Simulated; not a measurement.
# ZnPt: the cost of one run

Computed with an electronic-structure code (DFT r²SCAN, scalar-relativistic, unless a step's input says otherwise).

## 1. The system as given

It takes space group P4/mmm (No. 123, tetragonal). Conventional cell: a = 2.851 Å, b = 2.851 Å, c = 3.495 Å, α = 90.00°, β = 90.00°, γ = 90.00°. Zn (site symmetry 4/mmm) has 8 Pt at 2.67 Å and 4 Zn at 2.85 Å as nearest neighbours. Pt (site symmetry 4/mmm) has 8 Zn at 2.67 Å and 4 Pt at 2.85 Å as nearest neighbours.

As a file:

```
Zn Pt
1.0
     2.85086    0.00000    0.00000
     0.00000    2.85086    0.00000
     0.00000    0.00000    3.49456
Zn Pt
1 1
Direct
  0.50000 0.50000 0.50000
  0.00000 0.00000 0.00000
```

The cell is one relaxed in the Materials Project, used as it stands.

Atoms are numbered in the order of the input: Zn1, Pt2.

## 2. Full-potential LAPW

File input.yaml:

```yaml
crystal:
  lattice:
    - [2.8508629653, 0.0, 0.0]
    - [0.0, 2.8508629653, 0.0]
    - [0.0, 0.0, 3.49456488]
  atoms:
    - { symbol: Zn, position: [0.5, 0.5, 0.5] }
    - { symbol: Pt, position: [0.0, 0.0, 0.0] }
kpoints:
  mp_grid: { grid: [12, 12, 9] }
  band_path:
    path:
      - [0.0, 0.0, 0.0]
      - [0.0, 0.5, 0.0]
      - [0.5, 0.5, 0.0]
      - [0.0, 0.0, 0.0]
      - [0.0, 0.0, 0.5]
      - [0.0, 0.5, 0.5]
      - [0.5, 0.5, 0.5]
      - [0.0, 0.0, 0.5]
      - [0.0, 0.5, 0.0]
    npoints: 14
scf:
  occupations: { method: fermi_dirac, width: 0.05 }
hamiltonian:
  xc: r2scan
  pseudopotentials: { kind: all_electron, lapw: { basis_error: 0.0005 } }
output:
  forces: true
  stress: true
  eigenvalues: true
  fatbands: true
  populations: true
  dos: { projected: true, de: 0.2, e_range: [-14, 8] }
```

On the command line:

```sh
dft run input.yaml --threads 1 --pin off --max-ram 2048MiB --backend cpu --events-out ev --progress --plain --runs-dir out
```

**Question.** How long does this run take on 1 thread of Arm Neoverse V1, shared host, and how much memory does it need?

About 98 s, with a peak of 0.79 GiB.
